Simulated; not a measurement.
Crystal: CsFe2As2.

```xyz
5
Lattice="-1.8358 1.8358 8.0064 1.8358 -1.8358 8.0064 1.8358 1.8358 -8.0064" Properties=species:S:1:pos:R:3 pbc="T T T"
Cs    0.0000    0.0000    0.0000
As    0.0000    0.0000    5.5143
As    0.0000    0.0000   10.4986
Fe    1.8358    0.0000    4.0032
Fe    0.0000    1.8358    4.0032
```

The cell is a database's computed one.

Base run:

| Property | Result |
| --- | --- |
| Program | unnamed code |
| Functional | RPBE |
| Potentials or basis | built-in PAW |
| Cutoff | 420 eV (not typed: the program's choice for these potentials) |
| k mesh | 7 × 7 × 7 |
| Occupations | fermi-dirac, width 0.05 eV |
| Spin | collinear spin, ferromagnetic start |
| Starting moments | [0.0, 0.0, 0.0, 3.0, 3.0] μB |

Its results: band gap on the k mesh none (metal or under the smearing width); pressure 2.5 GPa; net moment 2.15 μB per cell; site moments Cs -0.01; As -0.09; Fe +1.24 μB; largest force 0.313 eV/Å.

Question: After a change of settings the same cell gave: band gap on the k mesh none (metal or under the smearing width); pressure -4.3 GPa; net moment 2.02 μB per cell; site moments Cs -0.01; As -0.08; Fe +1.15 μB; largest force 0.919 eV/Å. Which change was it?
A. functional from RPBE to PBEsol
B. functional from RPBE to PBE
C. functional from RPBE to LDA

Answer: A.

PBEsol binds more tightly than RPBE, so the same cell stands under less pressure.

Caveats: spin-orbit coupling is left out, which moves the levels of the heavy elements; only a ferromagnetic start was run, and an antiferromagnetic order may lie lower in energy; the PAW data sets come from PBE, with cores solved anew for the run's functional, which leaves a small shift of forces and pressure.

Wall time of the runs with 5 atoms in the input: RPBE band structure, 40 s; PBE band structure, 40 s; PBEsol band structure, 45 s; LDA band structure, 54 s. They ran on 2 threads of Arm Neoverse V2. Launch command: `dft run input.yaml --threads 2 --pin off --max-ram 5632MiB --backend cpu --events-out ev --progress --plain --runs-dir out`. This isn't a like-for-like benchmark. The hosts were shared, so the times are rough. The program was a development build.
